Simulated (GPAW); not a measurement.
**MnI2: changing the starting magnetic order**

```cif
data_structure
_symmetry_space_group_name_H-M 'P-3m1'
_symmetry_Int_Tables_number 164
_cell_length_a 4.1600
_cell_length_b 4.1600
_cell_length_c 6.8200
_cell_angle_alpha 90.000
_cell_angle_beta 90.000
_cell_angle_gamma 120.000
_cell_volume 102.21
loop_
_atom_site_label
_atom_site_type_symbol
_atom_site_symmetry_multiplicity
_atom_site_Wyckoff_symbol
_atom_site_fract_x
_atom_site_fract_y
_atom_site_fract_z
_atom_site_occupancy
I1 I 2 d 0.33333 0.66667 0.75000 1
Mn1 Mn 1 a 0.00000 0.00000 0.00000 1
```

Kept alike: task single point; functional PBEsol; k mesh 5 × 5 × 3; occupations fermi-dirac, width 0.05 eV. Program: GPAW, PAW data sets generated for this functional, cutoff 600 eV. The mesh is that of the run's cell of 6 atoms. No spin-orbit coupling.

| starting magnetic order | largest site moment (μB) | moment of the cell (μB) | free energy over the lowest row (meV/atom) |
| --- | --- | --- | --- |
| afm | 4.26 | 0.00 | 0.00 |
| afm larger moments | 4.26 | 0.00 | 0.00 |
| fm | 4.28 | 10.00 | 4.39 |
| fm larger moments | 4.28 | 10.00 | 4.39 |
| nm | 0.00 | 0.00 | 891.61 |

Moments of the cell are magnitudes, and a label names the start alone. The runs hold the magnetic state that their start led to, which needn't be the lowest. The row without spin has no moments by construction. Site moments count inside each atom's sphere or projector.

The largest site moment runs from 0.00 (nm) to 4.28 μB (fm; fm larger moments). The moment of the cell runs from 0.00 (afm; afm larger moments; nm) to 10.00 μB (fm; fm larger moments). The free energy is lowest at afm; afm larger moments, and 891.61 meV an atom higher at nm. Starts that end at one energy have found one state: afm; afm larger moments | fm; fm larger moments.

Timing: 5 timed runs behind this (PBEsol single point; inputs of 6 atoms) took 6.6 to 10 min of wall time each (median 9.5 min), on one thread of Arm Neoverse V1. The hosts were shared with other jobs.
